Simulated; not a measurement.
Input file:

```yaml
crystal:
  lattice:
    - [5.3053019711, 0.0, 0.0]
    - [0.0, 5.3053019711, 0.0]
    - [0.0, 0.0, 4.879828]
  atoms:
    - { symbol: Fe, position: [0.0, 0.0, 0.476167], spin: -3.71 }
    - { symbol: Fe, position: [0.5, 0.5, 0.476163], spin: 3.71 }
    - { symbol: Bi, position: [0.0, 0.5, 0.048707] }
    - { symbol: Bi, position: [0.5, 0.0, 0.048707] }
    - { symbol: O, position: [0.5, 0.5, 0.856306], spin: 0.25 }
    - { symbol: O, position: [0.0, 0.0, 0.856303], spin: -0.25 }
    - { symbol: O, position: [0.2499995, 0.7500005, 0.330413] }
    - { symbol: O, position: [0.7500005, 0.2499995, 0.330413] }
    - { symbol: O, position: [0.2499995, 0.2499995, 0.330413] }
    - { symbol: O, position: [0.7500005, 0.7500005, 0.330413] }
basis:
  ecutwfc: 420
kpoints:
  mp_grid: { grid: [6, 6, 6] }
hamiltonian:
  xc: pbe
  dispersion: d3bj
scf:
  occupations: { method: gaussian, width: 0.02 }
output:
  forces: true
  stress: true
  eigenvalues: true
  populations: true
magnetization:
  spin_polarized: true
relax:
  adjacent_minimum: "off"
  f_tol: 0.01
  max_steps: 40
```

Launched with
```bash
dft run input.yaml --threads 2 --pin off --max-ram 5120MiB --backend cpu --events-out ev --progress --plain --runs-dir out
```

The calculation used DFT PBE+D3(BJ), scalar-relativistic, plane waves, PAW.

From the run's log, abridged (iterations and final results):

```
SCF iter   1: F=—  HF=-37157.102386 eV  |F-HF|=—  |Δ(HF+E_count)|=         —  Δρ=5.41e-2 (↑5.41e-2 ↓5.41e-2) dr2=1.48e1  dr2_m=6.34e-1  M=0.000 μB ∫|m|=8.134 μB  β_m=0.30  ethr=3.10e-3  ⟨swp⟩=6.0  Hψ=17923  notcnv=0  defer=52
Mixer restart at iter 1: flushing history
spin=Collinear: Resta preconditioning applied to the charge; magnetization (m = ρ↑ − ρ↓) channel mixes plain (no charge-response kernel on spin).
SCF iter   2: F=—  HF=-37156.172332 eV  |F-HF|=—  |Δ(HF+E_count)|=   9.30e-1  Δρ=2.62e-2 (↑2.62e-2 ↓2.61e-2) dr2=2.35e0  dr2_m=4.24e-1  M=0.000 μB ∫|m|=8.334 μB  β_m=0.37  ethr=3.10e-3  ⟨swp⟩=3.0  Hψ=12154  notcnv=0  defer=778
SCF iter   3: F=—  HF=-37157.092175 eV  |F-HF|=—  |Δ(HF+E_count)|=   9.20e-1  Δρ=1.64e-2 (↑1.64e-2 ↓1.64e-2) dr2=7.35e-1  dr2_m=1.61e-1  M=0.000 μB ∫|m|=8.387 μB  β_m=0.66  ethr=2.40e-3  ⟨swp⟩=2.0  Hψ=6370  notcnv=0  defer=752
SCF iter   4: F=—  HF=-37158.091886 eV  |F-HF|=—  |Δ(HF+E_count)|=    1.00e0  Δρ=1.10e-2 (↑1.10e-2 ↓1.09e-2) dr2=4.14e-1  dr2_m=3.17e-2  M=0.000 μB ∫|m|=8.572 μB  β_m=0.62  ethr=7.50e-4  ⟨swp⟩=3.0  Hψ=7920  notcnv=0  defer=752
SCF iter   5: F=—  HF=-37158.069595 eV  |F-HF|=—  |Δ(HF+E_count)|=   2.23e-2  Δρ=3.98e-3 (↑3.97e-3 ↓3.98e-3) dr2=6.07e-2  dr2_m=8.75e-3  M=0.000 μB ∫|m|=8.560 μB  β_m=0.79  ethr=4.23e-4  ⟨swp⟩=2.5  Hψ=8045  notcnv=0  defer=704
SCF iter   6: F=—  HF=-37158.086075 eV  |F-HF|=—  |Δ(HF+E_count)|=         —  Δρ=1.91e-3 (↑1.91e-3 ↓1.89e-3) dr2=1.29e-2  dr2_m=9.59e-4  M=0.000 μB ∫|m|=8.608 μB  β_m=0.79  ethr=6.19e-5  ⟨swp⟩=2.0  Hψ=7717  notcnv=0  defer=704
Mixer restart at iter 6: flushing history
SCF iter   7: F=—  HF=-37158.087236 eV  |F-HF|=—  |Δ(HF+E_count)|=   1.16e-3  Δρ=1.66e-3 (↑1.66e-3 ↓1.64e-3) dr2=1.11e-2  dr2_m=2.99e-4  M=0.000 μB ∫|m|=8.579 μB  β_m=0.63  ethr=1.31e-5  ⟨swp⟩=2.0  Hψ=8136  notcnv=0  defer=704
SCF iter   8: F=—  HF=-37158.085247 eV  |F-HF|=—  |Δ(HF+E_count)|=   1.99e-3  Δρ=2.52e-4 (↑2.52e-4 ↓2.51e-4) dr2=4.08e-4  dr2_m=7.34e-6  M=0.000 μB ∫|m|=8.594 μB  β_m=0.72  ethr=1.13e-5  ⟨swp⟩=2.0  Hψ=8159  notcnv=0  defer=704
SCF iter   9: F=—  HF=-37158.085735 eV  |F-HF|=—  |Δ(HF+E_count)|=   4.88e-4  Δρ=2.39e-4 (↑2.39e-4 ↓2.32e-4) dr2=2.32e-4  dr2_m=8.12e-6  M=0.000 μB ∫|m|=8.591 μB  β_m=0.69  ethr=4.17e-7  ⟨swp⟩=2.0  Hψ=8580  notcnv=0  defer=704
SCF iter  10: F=—  HF=-37158.085750 eV  |F-HF|=—  |Δ(HF+E_count)|=   1.50e-5  Δρ=1.30e-4 (↑1.30e-4 ↓1.30e-4) dr2=5.45e-5  dr2_m=1.04e-6  M=0.000 μB ∫|m|=8.592 μB  β_m=0.66  ethr=2.37e-7  ⟨swp⟩=2.0  Hψ=9431  notcnv=0  defer=704
SCF iter  11: F=—  HF=-37158.085773 eV  |F-HF|=—  |Δ(HF+E_count)|=   2.30e-5  Δρ=3.91e-5 (↑3.89e-5 ↓3.91e-5) dr2=7.27e-6  dr2_m=1.29e-7  M=0.000 μB ∫|m|=8.592 μB  β_m=0.82  ethr=5.57e-8  ⟨swp⟩=2.0  Hψ=7320  notcnv=0  defer=704
SCF iter  12: F=—  HF=-37158.085780 eV  |F-HF|=—  |Δ(HF+E_count)|=   7.43e-6  Δρ=2.64e-5 (↑2.64e-5 ↓2.09e-5) dr2=3.02e-6  dr2_m=9.90e-8  M=0.000 μB ∫|m|=8.592 μB  β_m=0.91  ethr=7.42e-9  ⟨swp⟩=2.0  Hψ=6956  notcnv=0  defer=704
SCF iter  13: F=—  HF=-37158.085782 eV  |F-HF|=—  |Δ(HF+E_count)|=   1.68e-6  Δρ=1.48e-5 (↑1.42e-5 ↓1.48e-5) dr2=9.13e-7  dr2_m=9.81e-9  M=0.000 μB ∫|m|=8.592 μB  β_m=0.66  ethr=3.08e-9  ⟨swp⟩=2.0  Hψ=8998  notcnv=0  defer=704
SCF iter  14: F=-37158.085782 eV  HF=-37158.085782 eV  |F-HF|=3.13e-8  |Δ(HF+E_count)|=   1.06e-7  Δρ=4.77e-6 (↑2.57e-6 ↓4.77e-6) dr2=5.02e-8  dr2_m=4.50e-9  M=0.000 μB ∫|m|=8.592 μB  ethr=9.31e-10  ⟨swp⟩=9.4  Hψ=22917  notcnv=0
SCF 1 converged in 14 iterations: F = -37158.085782 eV  dr2 = 5.02e-8
relax step   1: F+E_penalty+E_count = -37158.08578191 eV  Δ(F+E_penalty+E_count) = +0.000e0 eV  max|allowed force component| = 3.857e-1 eV/Å  Δτ_max = 0.0000 Å  (14 SCF iters, dr2 threshold 2.50e-6 eV, accepted)
Initial density: handed on by an earlier stage of this run
Starting moments: Σ|m| = 7.92 μB on 4 of 10 sites; this step starts from the density that it was given
Initial wavefunctions: those handed on with the density
the translation (0.5, 0.5, 0) carries every atom to within crystal.symmetry.tolerance of an atom of its element with the starting moment reversed, but both spin channels are solved: site 0 translated lies 2.65e-6 (fractional; 1.29e-5 Å) from site 1 (counted from 0 in this solve's list of atoms, which can differ from the deck's where the deck declares a space group, asks for a supercell or sets defects), and one channel is solved only where every such distance is under 5.68e-14 (fractional). A two-channel solve makes about twice the Hamiltonian applications of a one-channel solve. Where the deck types every atom, coordinates typed digit for digit as the partner's plus the translation, between ...
SCF iter   1: F=—  HF=-37158.093535 eV  |F-HF|=—  |Δ(HF+E_count)|=         —  Δρ=7.39e-4 (↑7.39e-4 ↓7.39e-4) dr2=1.34e-3  dr2_m=1.76e-4  M=0.000 μB ∫|m|=8.596 μB  β_m=0.65  ethr=1.36e-6  ⟨swp⟩=2.0  Hψ=14357  notcnv=0  defer=720
spin=Collinear: Resta preconditioning applied to the charge; magnetization (m = ρ↑ − ρ↓) channel mixes plain (no charge-response kernel on spin).
SCF iter   2: F=—  HF=-37158.093478 eV  |F-HF|=—  |Δ(HF+E_count)|=   5.75e-5  Δρ=3.76e-4 (↑3.76e-4 ↓3.76e-4) dr2=3.99e-4  dr2_m=2.82e-5  M=0.000 μB ∫|m|=8.591 μB  β_m=0.43  ethr=1.36e-6  ⟨swp⟩=2.8  Hψ=9328  notcnv=0  defer=720
SCF iter   3: F=—  HF=-37158.093645 eV  |F-HF|=—  |Δ(HF+E_count)|=   1.67e-4  Δρ=2.06e-4 (↑2.06e-4 ↓2.06e-4) dr2=6.88e-5  dr2_m=2.09e-5  M=0.000 μB ∫|m|=8.591 μB  β_m=0.61  ethr=4.07e-7  ⟨swp⟩=2.0  Hψ=7392  notcnv=0  defer=720
SCF iter   4: F=—  HF=-37158.093879 eV  |F-HF|=—  |Δ(HF+E_count)|=   2.34e-4  Δρ=1.46e-4 (↑1.46e-4 ↓1.46e-4) dr2=5.42e-5  dr2_m=1.78e-5  M=0.000 μB ∫|m|=8.589 μB  β_m=0.67  ethr=7.03e-8  ⟨swp⟩=2.0  Hψ=8476  notcnv=0  defer=720
SCF iter   5: F=—  HF=-37158.093988 eV  |F-HF|=—  |Δ(HF+E_count)|=   1.09e-4  Δρ=6.89e-5 (↑6.88e-5 ↓6.89e-5) dr2=2.30e-5  dr2_m=1.35e-6  M=0.000 μB ∫|m|=8.587 μB  β_m=0.69  ethr=5.53e-8  ⟨swp⟩=2.0  Hψ=7588  notcnv=0  defer=720
SCF iter   6: F=—  HF=-37158.093990 eV  |F-HF|=—  |Δ(HF+E_count)|=   1.77e-6  Δρ=3.29e-5 (↑3.29e-5 ↓3.29e-5) dr2=2.98e-6  dr2_m=1.07e-7  M=0.000 μB ∫|m|=8.585 μB  β_m=0.74  ethr=2.35e-8  ⟨swp⟩=2.0  Hψ=9040  notcnv=0  defer=720
SCF iter   7: F=-37158.093990 eV  HF=-37158.093995 eV  |F-HF|=4.95e-6  |Δ(HF+E_count)|=   5.33e-6  Δρ=4.10e-5 (↑4.10e-5 ↓4.10e-5) dr2=5.74e-6  dr2_m=7.94e-7  M=0.000 μB ∫|m|=8.586 μB  ethr=3.04e-9  ⟨swp⟩=7.4  Hψ=20521  notcnv=0
SCF 2 converged in 7 iterations: F = -37158.093990 eV  dr2 = 5.74e-6
relax step   2: F+E_penalty+E_count = -37158.09399000 eV  Δ(F+E_penalty+E_count) = -8.208e-3 eV  max|allowed force component| = 1.713e-1 eV/Å  Δτ_max = 0.0148 Å  (7 SCF iters, dr2 threshold 9.30e-6 eV, accepted)
   ...
SCF iter   4: F=—  HF=-37158.095569 eV  |F-HF|=—  |Δ(HF+E_count)|=   4.28e-5  Δρ=6.64e-5 (↑6.63e-5 ↓6.64e-5) dr2=1.27e-5  dr2_m=3.69e-6  M=0.000 μB ∫|m|=8.585 μB  β_m=0.81  ethr=2.27e-8  ⟨swp⟩=2.0  Hψ=7280  notcnv=0  defer=716
SCF iter   5: F=—  HF=-37158.095585 eV  |F-HF|=—  |Δ(HF+E_count)|=   1.61e-5  Δρ=3.96e-5 (↑3.96e-5 ↓3.96e-5) dr2=8.12e-6  dr2_m=8.05e-8  M=0.000 μB ∫|m|=8.585 μB  β_m=0.69  ethr=1.29e-8  ⟨swp⟩=2.0  Hψ=7600  notcnv=0  defer=716
SCF iter   6: F=—  HF=-37158.095583 eV  |F-HF|=—  |Δ(HF+E_count)|=   1.63e-6  Δρ=1.22e-5 (↑1.22e-5 ↓1.22e-5) dr2=4.03e-7  dr2_m=7.79e-9  M=0.000 μB ∫|m|=8.584 μB  β_m=0.84  ethr=8.29e-9  ⟨swp⟩=2.0  Hψ=8880  notcnv=0  defer=716
SCF iter   7: F=-37158.095584 eV  HF=-37158.095584 eV  |F-HF|=2.41e-7  |Δ(HF+E_count)|=   5.04e-7  Δρ=9.21e-6 (↑9.20e-6 ↓9.21e-6) dr2=2.87e-7  dr2_m=3.57e-8  M=0.000 μB ∫|m|=8.584 μB  ethr=4.11e-10  ⟨swp⟩=7.3  Hψ=19657  notcnv=0
SCF 3 converged in 7 iterations: F = -37158.095584 eV  dr2 = 2.87e-7
relax step   3: F+E_penalty+E_count = -37158.09558352 eV  Δ(F+E_penalty+E_count) = -1.594e-3 eV  max|allowed force component| = 4.221e-2 eV/Å  Δτ_max = 0.0067 Å  (7 SCF iters, dr2 threshold 1.83e-6 eV, accepted)
the translation (0.5, 0.5, 0) carries every atom to within crystal.symmetry.tolerance of an atom of its element with the starting moment reversed, but both spin channels are solved: site 0 translated lies 4.25e-7 (fractional; 2.07e-6 Å) from site 1 (counted from 0 in this solve's list of atoms, which can differ from the deck's where the deck declares a space group, asks for a supercell or sets defects), and one channel is solved only where every such distance is under 5.68e-14 (fractional). A two-channel solve makes about twice the Hamiltonian applications of a one-channel solve. Where the deck types every atom, coordinates typed digit for digit as the partner's plus the translation, between ...
SCF iter   1: F=—  HF=-37158.095820 eV  |F-HF|=—  |Δ(HF+E_count)|=         —  Δρ=1.12e-4 (↑1.12e-4 ↓1.12e-4) dr2=2.55e-5  dr2_m=6.57e-6  M=0.000 μB ∫|m|=8.588 μB  β_m=0.65  ethr=2.44e-7  ⟨swp⟩=2.2  Hψ=10361  notcnv=0  defer=714
spin=Collinear: Resta preconditioning applied to the charge; magnetization (m = ρ↑ − ρ↓) channel mixes plain (no charge-response kernel on spin).
SCF iter   2: F=—  HF=-37158.095823 eV  |F-HF|=—  |Δ(HF+E_count)|=   3.36e-6  Δρ=4.31e-5 (↑4.31e-5 ↓4.31e-5) dr2=5.94e-6  dr2_m=9.87e-7  M=0.000 μB ∫|m|=8.588 μB  β_m=0.64  ethr=2.60e-8  ⟨swp⟩=2.8  Hψ=9629  notcnv=0  defer=714
SCF iter   3: F=—  HF=-37158.095823 eV  |F-HF|=—  |Δ(HF+E_count)|=   1.15e-7  Δρ=1.89e-5 (↑1.89e-5 ↓1.89e-5) dr2=1.24e-6  dr2_m=1.10e-7  M=0.000 μB ∫|m|=8.588 μB  β_m=0.65  ethr=6.06e-9  ⟨swp⟩=2.2  Hψ=7043  notcnv=0  defer=716
SCF iter   4: F=—  HF=-37158.095823 eV  |F-HF|=—  |Δ(HF+E_count)|=   3.74e-8  Δρ=8.03e-6 (↑8.02e-6 ↓8.03e-6) dr2=2.74e-7  dr2_m=3.29e-8  M=0.000 μB ∫|m|=8.588 μB  β_m=0.71  ethr=1.27e-9  ⟨swp⟩=2.0  Hψ=7592  notcnv=0  defer=714
SCF iter   5: F=—  HF=-37158.095823 eV  |F-HF|=—  |Δ(HF+E_count)|=   6.82e-8  Δρ=3.70e-6 (↑3.69e-6 ↓3.70e-6) dr2=4.38e-8  dr2_m=9.17e-9  M=0.000 μB ∫|m|=8.588 μB  β_m=0.86  ethr=2.80e-10  ⟨swp⟩=2.0  Hψ=6896  notcnv=0  defer=714
SCF iter   6: F=-37158.095823 eV  HF=-37158.095823 eV  |F-HF|=5.61e-9  |Δ(HF+E_count)|=   2.61e-8  Δρ=1.46e-6 (↑1.46e-6 ↓1.46e-6) dr2=8.71e-9  dr2_m=1.06e-10  M=0.000 μB ∫|m|=8.588 μB  ethr=4.47e-11  ⟨swp⟩=6.4  Hψ=18631  notcnv=0
SCF 4 converged in 6 iterations: F = -37158.095823 eV  dr2 = 8.71e-9
relax step   4: F+E_penalty+E_count = -37158.09582294 eV  Δ(F+E_penalty+E_count) = -2.394e-4 eV  max|allowed force component| = 3.009e-2 eV/Å  Δτ_max = 0.0021 Å  (6 SCF iters, dr2 threshold 1.11e-7 eV, accepted)
the translation (0.5, 0.5, 0) carries every atom to within crystal.symmetry.tolerance of an atom of its element with the starting moment reversed, but both spin channels are solved: site 4 translated lies 9.22e-8 (fractional; 4.50e-7 Å) from site 5 (counted from 0 in this solve's list of atoms, which can differ from the deck's where the deck declares a space group, asks for a supercell or sets defects), and one channel is solved only where every such distance is under 5.68e-14 (fractional). A two-channel solve makes about twice the Hamiltonian applications of a one-channel solve. Where the deck types every atom, coordinates typed digit for digit as the partner's plus the translation, between ...
SCF iter   1: F=—  HF=-37158.095929 eV  |F-HF|=—  |Δ(HF+E_count)|=         —  Δρ=1.80e-4 (↑1.80e-4 ↓1.80e-4) dr2=3.08e-5  dr2_m=2.77e-5  M=0.000 μB ∫|m|=8.593 μB  β_m=0.65  ethr=2.79e-7  ⟨swp⟩=2.0  Hψ=10382  notcnv=0  defer=722
spin=Collinear: Resta preconditioning applied to the charge; magnetization (m = ρ↑ − ρ↓) channel mixes plain (no charge-response kernel on spin).
SCF iter   2: F=—  HF=-37158.095927 eV  |F-HF|=—  |Δ(HF+E_count)|=   2.13e-6  Δρ=6.99e-5 (↑6.99e-5 ↓6.99e-5) dr2=5.19e-6  dr2_m=4.03e-6  M=0.000 μB ∫|m|=8.593 μB  β_m=0.65  ethr=3.14e-8  ⟨swp⟩=2.0  Hψ=7048  notcnv=0  defer=720
SCF iter   3: F=—  HF=-37158.095928 eV  |F-HF|=—  |Δ(HF+E_count)|=   1.21e-6  Δρ=1.50e-5 (↑1.50e-5 ↓1.50e-5) dr2=9.49e-7  dr2_m=3.98e-8  M=0.000 μB ∫|m|=8.593 μB  β_m=0.59  ethr=5.30e-9  ⟨swp⟩=2.0  Hψ=8720  notcnv=0  defer=720
SCF iter   4: F=—  HF=-37158.095928 eV  |F-HF|=—  |Δ(HF+E_count)|=   2.02e-7  Δρ=5.58e-6 (↑5.58e-6 ↓5.58e-6) dr2=1.24e-7  dr2_m=8.22e-9  M=0.000 μB ∫|m|=8.593 μB  β_m=0.76  ethr=9.68e-10  ⟨swp⟩=2.0  Hψ=6940  notcnv=0  defer=720
SCF iter   5: F=—  HF=-37158.095928 eV  |F-HF|=—  |Δ(HF+E_count)|=   2.94e-8  Δρ=1.99e-6 (↑1.99e-6 ↓1.99e-6) dr2=1.99e-8  dr2_m=2.79e-10  M=0.000 μB ∫|m|=8.593 μB  β_m=0.73  ethr=1.26e-10  ⟨swp⟩=2.0  Hψ=7573  notcnv=0  defer=720
SCF iter   6: F=-37158.095928 eV  HF=-37158.095928 eV  |F-HF|=1.43e-8  |Δ(HF+E_count)|=   5.86e-9  Δρ=2.06e-6 (↑2.06e-6 ↓2.06e-6) dr2=1.73e-8  dr2_m=1.27e-9  M=0.000 μB ∫|m|=8.593 μB  ethr=2.03e-11  ⟨swp⟩=6.4  Hψ=17665  notcnv=0
SCF 5 converged in 6 iterations: F = -37158.095928 eV  dr2 = 1.73e-8
relax step   5: F+E_penalty+E_count = -37158.09592785 eV  Δ(F+E_penalty+E_count) = -1.049e-4 eV  max|allowed force component| = 3.931e-4 eV/Å  Δτ_max = 0.0016 Å  (6 SCF iters, accepted)
SCF converged after 6 iterations
Magnetization: 0.0000 μB (49.0000 up, 49.0000 down)
Absolute magnetization: 8.5976 μB (∫|ρ↑−ρ↓|, with the PAW one-centre terms)
Spin contamination: 4.5465 ħ² per cell (⟨S²⟩ above its minimum at these occupations)
Per-site moments (μB) at R_I (Å): [(-3.39346133, 0.75614095), (3.39346064, 0.75614071), (1.99838707e-9, 0.95915684), (1.99838699e-9, 0.95915684), (0.24806793, 0.75614071), (-0.24806784, 0.75614095), (-1.42595856e-8, 0.82640026), (-1.42595853e-8, 0.82640026), (-1.42595854e-8, 0.82640026), (-1.42595854e-8, 0.82640026)]
Free energy (F): -37158.095928 eV
Harris-Foulkes:  -37158.095928 eV  (|F-HF|=1.43e-8)
Internal energy: -37158.095928 eV  (E = F + TS)
E sigma→0 (E₀):  -37158.095928 eV
Fermi energy:    10.417359 eV
--- Per-component energies (eV) ---
  E_band       = -872.343238
  E_kinetic    = 2322.322801
  E_local      = -10884.596297  (includes V_loc(G=0)·N_el)
  E_nonlocal   = 1867.963946
  E_hartree    = 4176.708388
  E_xc         = -974.918226
  E_vxc        = -1148.185898  (∫ρ·V_xc dr)
  E_paw        = -25007.847228  (= ΣΔE_a)
  E_vpaw       = -1383.270856  (= ΣTr[D̂ρ^β])
  E_aug_tail   = 0.015440  (compensation charges beyond the density's cutoff)
  E_ewald      = -8655.666125
  E_disp       = -2.078627  (pairwise vdW)
  E_smearing   =  0.000000  (= −TS)
--- Forces (eV/Å), atoms counted from 1 ---
  atom   1  Fe     0.00000000     0.00000000     0.00038768
  atom   2  Fe     0.00000000     0.00000000     0.00037955
  atom   3  Bi     0.00000000     0.00000000    -0.00009711
  atom   4  Bi     0.00000000     0.00000000    -0.00009711
  atom   5  O      0.00000000     0.00000000     0.00029487
  atom   6  O      0.00000000     0.00000000     0.00028615
  atom   7  O      0.00000073    -0.00000073    -0.00030209
  atom   8  O     -0.00000073     0.00000073    -0.00030209
  atom   9  O      0.00000073     0.00000073    -0.00030209
  atom  10  O     -0.00000073    -0.00000073    -0.00030209
--- Stress (GPa, compression-positive) ---
       -3.437567       0.000000       0.000000
        0.000000      -3.437567       0.000000
        0.000000       0.000000      -2.664861
  P = ⅓ Tr σ = -3.1800 GPa (-31.800 kbar)
--- Band table (eV; the first three rows and the last of 80) ---
  k-point 0 ↑: bands = ["-79.8767", "-75.4180", "-45.9485", "-45.9485", "-45.7500", "-41.5598", "-41.5598", "-41.4861", "-12.9629", "-12.9325", "-12.9325", "-12.8440", "-12.8317", "-12.8209", "-12.8209", "-12.8023", "-12.7678", "-12.7610", "-9.3843", "-7.8364", "-7.8364", "-7.2112", "-7.0067", "-6.5271", "-0.7362", "0.4725", "3.8397", "4.3146", "4.3146", "5.2359", "5.5222", "5.6112", "5.6276", "5.6276", "6.0934", "6.0934", "6.1643", "6.7232", "7.1524", "7.1524", "7.2434", "7.2592", "8.0307", "8.0307", "8.6321", "8.9055", "8.9055", "9.1248", "10.0381", "10.7954", "11.7646", "11.7646", "12.0752", "12.7934", "12.8551", "14.4285", "14.4285", "14.5079", "15.5631", "15.5631", "16.3917", "18.6185", ...
  k-point 1 ↑: bands = ["-79.8767", "-75.4180", "-45.9485", "-45.9485", "-45.7500", "-41.5598", "-41.5598", "-41.4861", "-12.9626", "-12.9335", "-12.9335", "-12.8432", "-12.8314", "-12.8211", "-12.8211", "-12.8015", "-12.7678", "-12.7610", "-9.3619", "-7.8321", "-7.8321", "-7.2117", "-7.0218", "-6.5316", "-0.7033", "0.4161", "3.7863", "4.2919", "4.2919", "5.2347", "5.2860", "5.2860", "5.3505", "5.6249", "6.2399", "6.3777", "6.3777", "6.7142", "7.1753", "7.2405", "7.3862", "7.3862", "7.9875", "7.9875", "8.6313", "8.8720", "8.8720", "9.3633", "10.0383", "10.8874", "11.7247", "11.7247", "12.0773", "12.5145", "12.8566", "14.4601", "14.4601", "14.6940", "15.5256", "15.5256", "16.7848", "18.7770", ...
  k-point 2 ↑: bands = ["-79.8767", "-75.4180", "-45.9485", "-45.9485", "-45.7500", "-41.5598", "-41.5598", "-41.4861", "-12.9620", "-12.9354", "-12.9354", "-12.8415", "-12.8308", "-12.8216", "-12.8216", "-12.7998", "-12.7678", "-12.7609", "-9.3153", "-7.8233", "-7.8233", "-7.2127", "-7.0572", "-6.5374", "-0.6346", "0.3130", "3.6722", "4.2458", "4.2458", "4.9226", "4.9226", "5.0282", "5.2326", "5.4884", "6.6652", "6.6959", "6.7069", "6.7069", "7.0242", "7.2364", "7.7523", "7.7523", "7.9260", "7.9260", "8.6306", "8.8137", "8.8137", "9.7475", "10.0385", "11.0369", "11.4813", "11.6434", "11.6434", "12.6735", "12.8597", "14.5261", "14.5261", "15.0742", "15.4551", "15.4551", "17.5241", "19.1340", ...
  k-point 39 ↓: bands = ["-79.8767", "-75.4180", "-45.9485", "-45.9485", "-45.7500", "-41.5599", "-41.5599", "-41.4861", "-12.9480", "-12.9473", "-12.8860", "-12.8860", "-12.8185", "-12.8183", "-12.8020", "-12.8020", "-12.7908", "-12.7908", "-8.2232", "-8.2232", "-8.0163", "-8.0021", "-7.0105", "-6.5419", "-0.1150", "-0.1150", "3.9822", "4.1347", "5.0415", "5.0415", "5.1647", "5.2091", "5.5498", "5.5498", "5.6371", "5.9277", "6.3701", "6.7315", "7.2976", "7.2976", "7.6606", "7.6606", "7.7600", "8.1781", "8.1781", "9.2750", "9.4870", "9.4870", "9.6910", "11.1277", "11.8383", "11.8383", "11.8833", "12.4377", "13.6545", "13.7200", "14.1535", "14.1535", "14.7105", "14.8056", "18.4346", "18.8930" ...
--- Relaxed structure (5 steps of the walk, 5 accepted, 0 SCFs on fresh bases) ---
  F+E_penalty+E_count = -37158.09592785 eV   max|allowed force component| = 3.931e-4 eV/Å
  atoms:
    - { symbol: Fe, position: [0.0, 0.0, 0.47612732] }
    - { symbol: Fe, position: [0.50000000, 0.50000000, 0.47612735] }
    - { symbol: Bi, position: [0.0, 0.50000000, 0.05029717] }
    - { symbol: Bi, position: [0.50000000, 0.0, 0.05029717] }
    - { symbol: O, position: [0.50000000, 0.50000000, 0.85176936] }
    - { symbol: O, position: [0.0, 0.0, 0.85176945] }
    - { symbol: O, position: [0.24999999, 0.75000000, 0.33190428] }
    - { symbol: O, position: [0.75000000, 0.24999999, 0.33190428] }
    - { symbol: O, position: [0.24999999, 0.24999999, 0.33190428] }
    - { symbol: O, position: [0.75000000, 0.75000000, 0.33190428] }
--- Löwdin populations: 10 sites ---
  site symbol q [e]    m [muB]
     0     Fe     14.6177    -3.7030
     1     Fe     14.6177     3.7030
     2     Bi     13.6060     0.0000
     3     Bi     13.6060     0.0000
     4      O      6.8578     0.3762
     5      O      6.8578    -0.3762
     6      O      6.8363     0.0000
     7      O      6.8363     0.0000
     8      O      6.8363     0.0000
     9      O      6.8363     0.0000
  spilling = 0.005020 (of n_electrons = 98.000000)
```

The relaxation met its thresholds.

The run took 3.8 min on 2 threads of Arm Neoverse V2, with other jobs on the host, peak memory 0.79 GiB.

Spin-orbit coupling is left out, which matters for the bands of heavy elements. An atom lies near a switch of its D3 coefficient C6 between reference coordination numbers, so the dispersion energy changes steeply there and can make or shift the minimum.